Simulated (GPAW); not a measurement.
YB2, 3 atoms in the cell. Symmetry: P6/mmm, No. 191, hexagonal system. Conventional cell: a = 3.304 Å, b = 3.304 Å, c = 3.846 Å, α = 90.00°, β = 90.00°, γ = 120.00°. Around Y (site symmetry 6/mmm) lie 12 B at 2.71 Å. B (site symmetry -6m2) has 3 B at 1.91 Å as nearest neighbours. 

- Program: GPAW 26.7.0
- Task: single point
- Functional: PBE
- Potentials or basis: GPAW PAW data sets (gpaw-data 1.2.1)
- Cutoff: 800 eV
- Basis: pw
- k mesh: 9 × 9 × 7
- Occupations: fermi-dirac, width 0.05 eV
- Spin: no spin polarisation
- Maxiter: 150

Potentials or basis: GPAW PAW data sets (gpaw-data 1.2.1), pw.

Run with:

```console
$ OMP_NUM_THREADS=1 python run.py
```

Hardware: 1 thread of Arm Neoverse V1, on a shared host.

Q: Estimate the wall time of this run.

A: Run time: 37 s on 1 thread of Arm Neoverse V1, on a shared host, peak memory 0.19 GiB. Counts: scf iterations 9, plane waves 1896, bands 20, k points 48.
